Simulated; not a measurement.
**Sb: the effect of target pressure**

Sb:

```
CELL_PARAMETERS angstrom
3.12240 0.00000 0.00000
0.00000 4.34752 0.00000
-0.03891 0.00000 4.40585
ATOMIC_POSITIONS crystal
Sb 0.01139 0.25000 0.24117
Sb 0.98861 0.75000 0.75883
```

This isn't the form of Sb at room conditions, which is rhombohedral.

Alike in all runs:

- Program: an electronic-structure code
- Task: relaxation of cell and atoms
- Functional: LDA
- Potentials or basis: built-in PAW
- Cutoff: 420 eV (not typed: the program's choice for these potentials)
- k mesh: 9 × 6 × 6
- Occupations: fermi-dirac, width 0.05 eV
- Spin: no spin polarisation

Each run relaxes the cell or the atoms first.

```tsv
target pressure	target pressure	relaxed volume (Å³/atom)
0 GPa	-	28.05
2 GPa	2 GPa	27.25
5 GPa	5 GPa	?
10 GPa	10 GPa	24.98
20 GPa	20 GPa	23.09
30 GPa	30 GPa	21.73
```

**Question.** What does the run with target pressure 5 GPa give?

**Answer.** Relaxed volume 26.28 Å³/atom.

Worked out: In Murnaghan's law V^(-B') rises as a straight line in P. The other rows fit best with B' = 3.9, V0 = 28.03 Å³/atom and B0 = 69 GPa, which gives 26.29 Å³/atom at 5 GPa, against the run's 26.28.

Caveats: the plane-wave basis is chosen anew once the cell has moved, so the energies of steps on either side of that aren't comparable; the PAW data sets come from PBE, with cores solved anew for the run's functional, which leaves a small shift of forces and pressure; the volume moved by over 15 % (some runs).

Runs at the PBE level aren't shown here.

Timing: 6 timed runs behind this (LDA cell relaxation; inputs of 2 atoms) needed 21 to 42 s of wall time each (median 29 s), on 2 threads of Arm Neoverse V2. Launch command: `dft run input.yaml --threads 2 --pin off --max-ram 5632MiB --backend cpu --events-out ev --progress --plain --runs-dir out`. The hosts were shared with other jobs. The program was a development build.
